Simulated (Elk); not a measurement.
# Core levels of Zr

```
Zr
1.0
     0.00000    2.26462    2.26462
     2.26462    0.00000    2.26462
     2.26462    2.26462    0.00000
Zr
1
Cartesian
  0.0000 0.0000 0.0000
```

The cell is the one relaxed in the Materials Project (mp-8635), not relaxed further here; entries there can be hypothetical.

Theory: Elk 11.2.3 with local patches, DFT, PBE, all-electron APW+lo, Dirac cores, scalar-relativistic bands.

Sampling and basis: a Γ-centred 11×11×11 k mesh, Fermi–Dirac smearing of 0.0272 eV, R·Kmax = 8 on the mean sphere radius, lmax = 10, no spin polarisation; no run of a second program bears this one out, and levels, gaps and moments can depend on Elk's basis and start.

Levels are Kohn–Sham eigenvalues in eV below the Fermi level. Cores are solved by the Dirac equation on point nuclei, without Breit or QED terms; the bands are scalar-relativistic. These are initial-state values: measured binding energies are usually larger (except deep s levels of the heaviest atoms), while splittings and shifts carry over better.

(1) List the core levels of Zr.

(2) What are the spin–orbit splittings of the core shells of Zr?

Shifts from these values (positive: deeper below the Fermi level) under changes of the run:

| change | Zr 1s (eV) | Zr 3d5/2 (eV) |
| --- | --- | --- |
| functional AM05 | ? | +0.06 |
| functional LDA | ? | +0.09 |
| volume scaled by 1.06 | +0.20 | +0.20 |

(3) Give the missing entry: row "functional AM05", column "Zr 1s (eV)".

(4) Give the missing entry: row "functional LDA", column "Zr 1s (eV)".

Answers

(1) 1s 17811.4, 2s 2462.4, 2p1/2 2253.5, 2p3/2 2167.6, 3s 398.54, 3p1/2 320.79, 3p3/2 307.12, 3d3/2 170.09, 3d5/2 167.59.

(2) 2p 85.9 eV, 3p 13.7 eV, 3d 2.5 eV.

(3) -24.17.

(4) -26.14.

Time and hardware: 4 timed runs behind this took 14 to 22 s of wall time each, on one thread of Arm Neoverse N1 (where recorded). Some hosts were shared with other jobs.
